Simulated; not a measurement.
# NiH: moment against volume

At what volume does NiH lose its moments? Methods of the runs shown: PAW.

Method: DFT, PBE, PAW with the program's default frozen-core files, scalar-relativistic.

## 1. The system as given

It takes space group Fm-3m (No. 225, cubic). Conventional cell: a = 3.677 Å, b = 3.677 Å, c = 3.677 Å, α = 90.00°, β = 90.00°, γ = 90.00°. Ni (site symmetry m-3m) has 6 H at 1.84 Å as nearest neighbours. H (site symmetry m-3m) has 6 Ni at 1.84 Å as nearest neighbours.

As a file:

```cif
data_structure
_symmetry_space_group_name_H-M 'P 1'
_symmetry_Int_Tables_number 1
_cell_length_a 2.6003
_cell_length_b 2.6003
_cell_length_c 2.6003
_cell_angle_alpha 60.000
_cell_angle_beta 60.000
_cell_angle_gamma 60.000
_cell_volume 12.43
loop_
_atom_site_label
_atom_site_type_symbol
_atom_site_fract_x
_atom_site_fract_y
_atom_site_fract_z
_atom_site_occupancy
Ni1 Ni 0.00000 0.00000 0.00000 1
H1 H 0.50000 0.50000 0.50000 1
```

Atoms are numbered in the order of the input: Ni1, H2.

## 2. Free moments from the typed start, PAW

input.yaml

```yaml
crystal:
  lattice:
    - [0.0, 1.8386712457, 1.8386712457]
    - [1.8386712457, 0.0, 1.8386712457]
    - [1.8386712457, 1.8386712457, 0.0]
  atoms:
    - { symbol: Ni, position: [0.0, 0.0, 0.0], spin: 1.5 }
    - { symbol: H, position: [0.5, 0.5, 0.5] }
magnetization:
  spin_polarized: true
kpoints:
  mp_grid: { grid: [13, 13, 13] }
scf:
  occupations: { method: fermi_dirac, width: 0.05 }
  lower_state_search: "off"
hamiltonian:
  xc: pbe
  pseudopotentials: { kind: paw }
output:
  forces: true
  stress: true
  eigenvalues: true
  populations: true
  write_density: true
  write_potential: true
  elf: true
  volumetric_format: npy
```

The run is started by

```
> dft run input.yaml --threads 1 --pin off --max-ram 3072MiB --backend cpu --events-out ev --progress --plain --runs-dir out
```

The program printed, cut to the lines that bear on the results:

```text
[...]
Pseudopotentials: kind: paw
Pseudopotential: Ni, paw, valence charge 18, recommended cutoff 420 eV (normal)
Pseudopotential: H, paw, valence charge 1, recommended cutoff 420 eV (normal)
Functional definition: PBE
[...]
Crystal: 2 atoms, lattice volume = 12.432 Å³
Basis set: ecut = 420 eV, 259 PW (Γ), exchange–correlation on 36×36×36 points (8 copies of the dense FFT grid, shifted against one another)
Bands: 15, of which v1, the nominal top of the filled ones, is band 10 counted from 1 (9 counted from 0)
Symmetry: 48 space group operations
Space group: Fm-3m (ITA 225), of the structure as read, at distance tolerance 2.3e-5 Å
Magnetic group: BNS 225.116 (UNI 1618), of the structure as read, at distance tolerance 2.3e-5 Å
k-points: 84 of 2197
[...]
Starting moments: Σ|m| = 1.5 μB on 1 of 2 sites
[...]
WARN: the starting moments were not kept: the SCF closed with an absolute magnetisation of 3.3e-7 μB, where they sum to 1.5 μB in size (1 site). That is at most 0.1 of that sum. Measured as dr2_m measures the in/out step, that magnetisation stands 3.1e-13 eV from none, at or under the [...]
Free energy (F): -5855.646995 eV
[...]
E sigma→0 (E₀):  -5855.643037 eV
Entropy (-TS):   -0.007915 eV (-3.958 meV/atom)
Fermi energy:    17.419034 eV
[...]
--- Forces (eV/Å), atoms counted from 1 ---
  atom   1  Ni    -0.00000000     0.00000000     0.00000000
  atom   2  H      0.00000000    -0.00000000     0.00000000
[...]
--- Stress (GPa, compression-positive) ---
        7.955516       0.000000       0.000000
       -0.000000       7.955516       0.000000
        0.000000      -0.000000       7.955516
  P = ⅓ Tr σ = 7.9555 GPa (79.555 kbar)
--- Band table (eV; the first three rows and the last of 168) ---
  k-point 0 ↑: bands = ["-85.6597", "-46.0056", "-46.0056", "-46.0056", "4.8435", "15.3480", "15.3480", "15.3480", "16.2190", "16.2190", "32.2573", "38.5701", "38.7342", "38.7342", "38.7342"]
[...]
--- Löwdin populations: 2 sites ---
  site symbol       q [e]    m [muB]
     0     Ni     17.6070     0.0000
     1      H      1.1970     0.0000
  spilling = 0.010316 (of n_electrons = 19.000000)
```

Run time: 4.4 s. Hardware: 1 thread of Arm Neoverse V2, shared host; peak memory 0.27 GiB.

Read from it: total moment 0.00 μB; site moments Ni1 0.00, H2 0.00 μB; pressure 7.96 GPa; no gap.

The fields are shown in the conventional cell of this run's space group, carried over from its grid by interpolation.

Density in a lattice plane of the grid's cell (edges 3.68 and 3.68 Å, at 0.000 of the third edge), which holds Ni and H.

Ten even steps from '0' (0.28 e/Å³) to '9' (60.88 e/Å³):
```
753100000000000000000135
321000000000000000000012
000000000000000000000000
000000000000000000000000
000000000000000000000000
000000000000000000000000
000000000000000000000000
000000000012321000000000
000000000135753100000000
000000000147974100000000
000000000135753100000000
000000000012321000000000
000000000000000000000000
000000000000000000000000
000000000000000000000000
000000000000000000000000
000000000000000000000000
321000000000000000000012
753100000000000000000135
974100000000000000000147
```
Columns run along the first of these edges and rows up along the second, over one cell in 24 and 20 even steps from the bottom left corner. Atoms in the plane (fractional): Ni at (0.00, 0.00), Ni at (0.50, 0.50), H at (0.00, 0.50), H at (0.50, 0.00).

ELF in the same plane.

Ten even steps from ' ' (0.16) to '@' (0.98):
```
++++--::..      --**%%@@@@@@%%**--      ..::--++
----::..        ::==##%%%%%%##==::        ..::--
......          ..::--======--::..          ....
                ....          ....              
                                                
      ....                              ....    
====--::..          ..........          ..::--==
%%%%##==::        ..::------::..        ::==##%%
@@@@%%**--      ..::--++++++--::..      --**%%@@
@@@@@@**--      ..::==******==::..      --**@@@@
@@@@%%**--      ..::--++++++--::..      --**%%@@
%%%%##==::        ..::------::..        ::==##%%
====--::..          ..........          ..::--==
      ....                              ....    
                                                
                ....          ....              
......          ..::--======--::..          ....
----::..        ::==##%%%%%%##==::        ..::--
++++--::..      --**%%@@@@@@%%**--      ..::--++
****==::..      --**@@@@@@@@@@**--      ..::==**
```
Columns run along the first of these edges and rows up along the second, over one cell in 24 and 20 even steps from the bottom left corner. Atoms in the plane (fractional): Ni at (0.00, 0.00), Ni at (0.50, 0.50), H at (0.00, 0.50), H at (0.50, 0.00).

Both are smooth fields of the valence electrons: close to the nuclei they are not physical.

Maxima of ELF outside the ion cores: 0.98 at H.

## 3. No spin polarisation, PAW

input.yaml: that of step 2 with these lines changed.

```diff
@@ -6,6 +6,4 @@
   atoms:
-    - { symbol: Ni, position: [0.0, 0.0, 0.0], spin: 1.5 }
+    - { symbol: Ni, position: [0.0, 0.0, 0.0] }
     - { symbol: H, position: [0.5, 0.5, 0.5] }
-magnetization:
-  spin_polarized: true
 kpoints:
@@ -22,6 +20 @@
   eigenvalues: true
-  populations: true
-  write_density: true
-  write_potential: true
-  elf: true
-  volumetric_format: npy
```

The run is started by

```
> dft run input.yaml --threads 1 --pin off --max-ram 3072MiB --backend cpu --events-out ev --progress --plain --runs-dir out
```

The program printed, cut to the lines that bear on the results:

```text
[...]
Pseudopotentials: kind: paw
Pseudopotential: Ni, paw, valence charge 18, recommended cutoff 420 eV (normal)
Pseudopotential: H, paw, valence charge 1, recommended cutoff 420 eV (normal)
Functional definition: PBE
[...]
Crystal: 2 atoms, lattice volume = 12.432 Å³
Basis set: ecut = 420 eV, 259 PW (Γ), exchange–correlation on 36×36×36 points (8 copies of the dense FFT grid, shifted against one another)
[...]
  atom   2  H      0.00000000    -0.00000000     0.00000000
[...]
--- Stress (GPa, compression-positive) ---
        7.955240       0.000000      -0.000000
       -0.000000       7.955240       0.000000
       -0.000000       0.000000       7.955240
  P = ⅓ Tr σ = 7.9552 GPa (79.552 kbar)
--- Band table (eV; the first three rows and the last of 84) ---
  k-point 0: bands = ["-85.6597", "-46.0055", "-46.0055", "-46.0055", "4.8435", "15.3480", "15.3480", "15.3480", "16.2190", "16.2190", "32.2573", "38.5701", "38.7342", "38.7342"]
[...]
```

Wall time 0.99 s (1 thread of Arm Neoverse V2, shared host); peak memory 0.26 GiB.

Result: pressure 7.96 GPa; no gap.

## 4. Volume scaled by 0.72, PAW

input.yaml

```yaml
crystal:
  lattice:
    - [0.0, 1.6479660096, 1.6479660096]
    - [1.6479660096, 0.0, 1.6479660096]
    - [1.6479660096, 1.6479660096, 0.0]
  atoms:
    - { symbol: Ni, position: [0.0, 0.0, 0.0], spin: 1.5 }
    - { symbol: H, position: [0.5, 0.5, 0.5] }
magnetization:
  spin_polarized: true
kpoints:
  mp_grid: { grid: [13, 13, 13] }
scf:
  occupations: { method: fermi_dirac, width: 0.05 }
  lower_state_search: "off"
hamiltonian:
  xc: pbe
  pseudopotentials: { kind: paw }
output:
  forces: true
  stress: true
  eigenvalues: true
  populations: true
```

The run is started by

```
> dft run input.yaml --threads 1 --pin off --max-ram 3072MiB --backend cpu --events-out ev --progress --plain --runs-dir out
```

The program printed, cut to the lines that bear on the results:

```text
[...]
Pseudopotentials: kind: paw
Pseudopotential: Ni, paw, valence charge 18, recommended cutoff 420 eV (normal)
Pseudopotential: H, paw, valence charge 1, recommended cutoff 420 eV (normal)
Functional definition: PBE
[...]
Crystal: 2 atoms, lattice volume = 8.951 Å³
Basis set: ecut = 420 eV, 169 PW (Γ), exchange–correlation on 32×32×32 points (8 copies of the dense FFT grid, shifted against one another)
Bands: 15, of which v1, the nominal top of the filled ones, is band 10 counted from 1 (9 counted from 0)
Symmetry: 48 space group operations
[...]
WARN: the starting moments were not kept: the SCF closed with an absolute magnetisation of 1.1e-6 μB, where they sum to 1.5 μB in size (1 site). That is at most 0.1 of that sum. Measured as dr2_m measures the in/out step, that magnetisation stands 3.9e-12 eV from none, at or under the [...]
--- Stress (GPa, compression-positive) ---
      164.434825       0.000000       0.000000
        0.000000     164.434825      -0.000000
        0.000000      -0.000000     164.434825
  P = ⅓ Tr σ = 164.4348 GPa (1644.348 kbar)
--- Band table (eV; the first three rows and the last of 168) ---
  k-point 0 ↑: bands = ["-77.9692", "-38.1568", "-38.1568", "-38.1568", "9.9026", "22.6275", "22.6275", "22.6275", "24.0945", "24.0945", "44.8829", "49.2062", "51.1860", "51.1860", "51.1860"]
[...]
--- Löwdin populations: 2 sites ---
  site symbol       q [e]    m [muB]
     0     Ni     17.6486    -0.0000
     1      H      1.1561    -0.0000
  spilling = 0.010277 (of n_electrons = 19.000000)
```

Wall time 3.4 s (1 thread of Arm Neoverse V2, shared host); peak memory 0.26 GiB.

Read from it: total moment 0.00 μB; site moments Ni1 0.00, H2 0.00 μB; pressure 164.43 GPa; no gap.

## 5. Volume scaled by 0.72, no spin polarisation, PAW

input.yaml: that of step 4 with these lines changed.

```diff
@@ -6,6 +6,4 @@
   atoms:
-    - { symbol: Ni, position: [0.0, 0.0, 0.0], spin: 1.5 }
+    - { symbol: Ni, position: [0.0, 0.0, 0.0] }
     - { symbol: H, position: [0.5, 0.5, 0.5] }
-magnetization:
-  spin_polarized: true
 kpoints:
@@ -22,2 +20,5 @@
   eigenvalues: true
-  populations: true
+  write_density: true
+  write_potential: true
+  elf: true
+  volumetric_format: npy
```

The run is started by

```
> dft run input.yaml --threads 1 --pin off --max-ram 3072MiB --backend cpu --events-out ev --progress --plain --runs-dir out
```

The program printed, cut to the lines that bear on the results:

```text
[...]
Pseudopotentials: kind: paw
Pseudopotential: Ni, paw, valence charge 18, recommended cutoff 420 eV (normal)
Pseudopotential: H, paw, valence charge 1, recommended cutoff 420 eV (normal)
Functional definition: PBE
[...]
Crystal: 2 atoms, lattice volume = 8.951 Å³
Basis set: ecut = 420 eV, 169 PW (Γ), exchange–correlation on 32×32×32 points (8 copies of the dense FFT grid, shifted against one another)
[...]
  atom   2  H      0.00000000    -0.00000000    -0.00000000
[...]
--- Stress (GPa, compression-positive) ---
      164.433566       0.000000      -0.000000
        0.000000     164.433566       0.000000
       -0.000000       0.000000     164.433566
  P = ⅓ Tr σ = 164.4336 GPa (1644.336 kbar)
--- Band table (eV; the first three rows and the last of 84) ---
  k-point 0: bands = ["-77.9690", "-38.1566", "-38.1566", "-38.1566", "9.9026", "22.6276", "22.6276", "22.6276", "24.0947", "24.0947", "44.8829", "49.2062", "51.1860", "51.1860"]
[...]
```

Wall time 1.1 s (1 thread of Arm Neoverse V2, shared host); peak memory 0.26 GiB.

In short: pressure 164.43 GPa; no gap.

The fields are shown in the conventional cell of this run's space group, carried over from its grid by interpolation.

Density in a lattice plane of the grid's cell (edges 3.30 and 3.30 Å, at 0.000 of the third edge), which holds Ni and H.

Ten even steps from '0' (0.45 e/Å³) to '9' (60.88 e/Å³):
```
753100000000000000000135
432100000000000000000123
110000000000000000000001
000000000000000000000000
000000000000000000000000
000000000000000000000000
000000000001110000000000
000000000123432100000000
000000000135753100000000
000000001257975210000000
000000000135753100000000
000000000123432100000000
000000000001110000000000
000000000000000000000000
000000000000000000000000
000000000000000000000000
110000000000000000000001
432100000000000000000123
753100000000000000000135
975210000000000000001257
```
Columns run along the first of these edges and rows up along the second, over one cell in 24 and 20 even steps from the bottom left corner. Atoms in the plane (fractional): Ni at (0.00, 0.00), Ni at (0.50, 0.50), H at (0.00, 0.50), H at (0.50, 0.00).

ELF in the same plane.

Values, 12 rows by 12 columns:
```
0.56 0.45 0.29 0.20 0.37 0.71 0.84 0.71 0.37 0.20 0.29 0.45
0.33 0.29 0.22 0.20 0.29 0.37 0.41 0.37 0.29 0.20 0.22 0.29
0.20 0.20 0.20 0.22 0.20 0.20 0.20 0.20 0.20 0.22 0.20 0.20
0.41 0.37 0.29 0.20 0.22 0.29 0.33 0.29 0.22 0.20 0.29 0.37
0.84 0.71 0.37 0.20 0.29 0.45 0.56 0.45 0.29 0.20 0.37 0.71
0.95 0.84 0.41 0.20 0.33 0.56 0.73 0.56 0.33 0.20 0.41 0.84
0.84 0.71 0.37 0.20 0.29 0.45 0.56 0.45 0.29 0.20 0.37 0.71
0.41 0.37 0.29 0.20 0.22 0.29 0.33 0.29 0.22 0.20 0.29 0.37
0.20 0.20 0.20 0.22 0.20 0.20 0.20 0.20 0.20 0.22 0.20 0.20
0.33 0.29 0.22 0.20 0.29 0.37 0.41 0.37 0.29 0.20 0.22 0.29
0.56 0.45 0.29 0.20 0.37 0.71 0.84 0.71 0.37 0.20 0.29 0.45
0.73 0.56 0.33 0.20 0.41 0.84 0.95 0.84 0.41 0.20 0.33 0.56
```
Columns run along the first of these edges and rows up along the second, over one cell in 12 and 12 even steps from the bottom left corner. Atoms in the plane (fractional): Ni at (0.00, 0.00), Ni at (0.50, 0.50), H at (0.00, 0.50), H at (0.50, 0.00).

Both are smooth fields of the valence electrons: close to the nuclei they are not physical.

Maxima of ELF outside the ion cores: 0.95 at H.

## 6. Volume scaled by 0.8, PAW

input.yaml

```yaml
crystal:
  lattice:
    - [0.0, 1.7068711846, 1.7068711846]
    - [1.7068711846, 0.0, 1.7068711846]
    - [1.7068711846, 1.7068711846, 0.0]
  atoms:
    - { symbol: Ni, position: [0.0, 0.0, 0.0], spin: 1.5 }
    - { symbol: H, position: [0.5, 0.5, 0.5] }
magnetization:
  spin_polarized: true
kpoints:
  mp_grid: { grid: [13, 13, 13] }
scf:
  occupations: { method: fermi_dirac, width: 0.05 }
  lower_state_search: "off"
hamiltonian:
  xc: pbe
  pseudopotentials: { kind: paw }
output:
  forces: true
  stress: true
  eigenvalues: true
  populations: true
```

The run is started by

```
> dft run input.yaml --threads 1 --pin off --max-ram 3072MiB --backend cpu --events-out ev --progress --plain --runs-dir out
```

The program printed, cut to the lines that bear on the results:

```text
[...]
Pseudopotentials: kind: paw
Pseudopotential: Ni, paw, valence charge 18, recommended cutoff 420 eV (normal)
Pseudopotential: H, paw, valence charge 1, recommended cutoff 420 eV (normal)
Functional definition: PBE
[...]
Crystal: 2 atoms, lattice volume = 9.946 Å³
Basis set: ecut = 420 eV, 181 PW (Γ), exchange–correlation on 36×36×36 points (8 copies of the dense FFT grid, shifted against one another)
Bands: 15, of which v1, the nominal top of the filled ones, is band 10 counted from 1 (9 counted from 0)
Symmetry: 48 space group operations
[...]
WARN: the starting moments were not kept: the SCF closed with an absolute magnetisation of 1.0e-7 μB, where they sum to 1.5 μB in size (1 site). That is at most 0.1 of that sum. Measured as dr2_m measures the in/out step, that magnetisation stands 2.4e-14 eV from none, at or under the [...]
--- Stress (GPa, compression-positive) ---
       92.428764      -0.000000      -0.000000
        0.000000      92.428764       0.000000
        0.000000       0.000000      92.428764
  P = ⅓ Tr σ = 92.4288 GPa (924.288 kbar)
--- Band table (eV; the first three rows and the last of 168) ---
  k-point 0 ↑: bands = ["-80.6886", "-40.9485", "-40.9485", "-40.9485", "8.0506", "20.0574", "20.0574", "20.0574", "21.3010", "21.3010", "40.4939", "45.5302", "46.8841", "46.8841", "46.8841"]
[...]
--- Löwdin populations: 2 sites ---
  site symbol       q [e]    m [muB]
     0     Ni     17.6329    -0.0000
     1      H      1.1696    -0.0000
  spilling = 0.010398 (of n_electrons = 19.000000)
```

Wall time 3.6 s (1 thread of Arm Neoverse V2, shared host); peak memory 0.26 GiB.

Read from it: total moment 0.00 μB; site moments Ni1 0.00, H2 0.00 μB; pressure 92.43 GPa; no gap.

(Continued in part 2 of 4.)
